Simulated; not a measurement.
Crystal: Fe3RhN.

```
CELL_PARAMETERS angstrom
3.83944 0.00000 0.00000
0.00000 3.83944 0.00000
0.00000 0.00000 3.83944
ATOMIC_POSITIONS crystal
Rh 0.00000 0.00000 0.00000
Fe 0.50000 0.00000 0.50000
Fe 0.50000 0.50000 0.00000
Fe 0.00000 0.50000 0.50000
N 0.50000 0.50000 0.50000
```

The cell comes from a database or a generator and needn't be the stable form of this composition.

Program: an electronic-structure code. Alike in all runs: task single point; level PBE; potentials or basis built-in PAW; cell as given; cutoff (eV) 420; smearing fermi-dirac 0.05 eV. Hardware: 2 threads of Intel(R) Xeon(R) 6975P-C (Granite Rapids), with other jobs on the host.

Question: Order these runs on this cell by their wall time, lowest first.
A. spin off; k mesh 7 × 7 × 7
B. spin collinear, ferromagnetic start; k mesh 7 × 7 × 7
C. spin collinear, random start; k mesh 7 × 7 × 7
D. spin non-collinear, random start; k mesh 5 × 5 × 5

Answer: A (0.83 s), B (3.7 s), C (9.5 s), D (110 s).

Caveats: the starting moments weren't kept (some runs).
